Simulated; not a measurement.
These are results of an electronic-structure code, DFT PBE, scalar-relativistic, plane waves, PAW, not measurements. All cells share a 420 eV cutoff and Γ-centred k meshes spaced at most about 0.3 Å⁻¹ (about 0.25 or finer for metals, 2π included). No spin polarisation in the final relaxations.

Temperature and zero-point effects are left out.

Compare these two cells of CdTe, each relaxed at this level.

A.

Space group P3_121 (No. 152). a = 4.618 Å, b = 4.618 Å, c = 10.481 Å, α = 90.00°, β = 90.00°, γ = 120.00°
```json
{"atom": "Cd", "site": "3a", "symmetry": ".2.", "x": "0.5055", "y": "0.0000", "z": "0.3333"}
{"atom": "Te", "site": "3b", "symmetry": ".2.", "x": "0.5022", "y": "0.0000", "z": "0.8333"}
```

B.

Space group F-43m (No. 216). a = 6.618 Å, b = 6.618 Å, c = 6.618 Å, α = 90.00°, β = 90.00°, γ = 90.00°
| atom | site | symmetry | x | y | z |
| --- | --- | --- | --- | --- | --- |
| Cd | 4a | -43m | 0.0000 | 0.0000 | 0.0000 |
| Te | 4d | -43m | 0.2500 | 0.2500 | 0.7500 |

Question: Which is lower in energy, and by how much?

Answer: B is lower, by 107 meV/atom. A has space group P3_121 (No. 152), 32.3 Å³/atom and no gap on its mesh; B has the zinc blende type, space group F-43m (No. 216), 36.2 Å³/atom and a gap of 0.59 eV. The lower one is the more open, so pressure narrows the difference. In A, Cd has 4 Te at 2.89–2.90 Å; Te is surrounded by 4 Cd at 2.89–2.90 Å. In B, Cd has 4 Te at 2.87 Å; Te is surrounded by 4 Cd at 2.87 Å. Origin: A is a Materials Project cell, relaxed; B is a cell as deposited in COD, relaxed.

These runs have no spin–orbit coupling, which can matter for Te. Kohn–Sham gaps at this level usually fall short of measured ones. The missing spin–orbit coupling can work the other way here.

The preference for zinc blende agrees with the known ambient-pressure form of CdTe. The nearest Cd–Te contacts are almost equally long in the two cells, so the energy difference probably comes less from bond stretching than from bond angles. Zinc blende gives each atom the regular tetrahedral environment that suits sp³-type bonding with its polar Cd–Te character, whereas the coordinates of A, a cinnabar-type arrangement, describe strongly distorted tetrahedra. That distortion also explains how A can be denser despite slightly longer bonds: twisting the tetrahedra brings more distant neighbours closer and fills the open space of the zinc blende network.

The same loss of regular bonding, together with closer contacts beyond the first shell, probably broadens the bands and helps close the gap in A, though this does not establish that the phase is truly metallic. The density difference makes A a plausible candidate under compression, but whether it has a stability range of its own also depends on the competing rock-salt phase, which is not compared here.

Cost: of two of the runs behind this (PBE cell relaxation; inputs of 2 to 6 atoms), the shorter needed 91 s of wall time and the longer 10 min, on one thread of Intel Xeon at 2.5 GHz (Skylake/Cascade Lake). Launch command: `dft run input.yaml --threads 1 --pin off --max-ram 2560MiB --backend cpu --events-out ev --progress --plain --runs-dir out`. The hosts were shared, so the times are rough. The program was a development build.
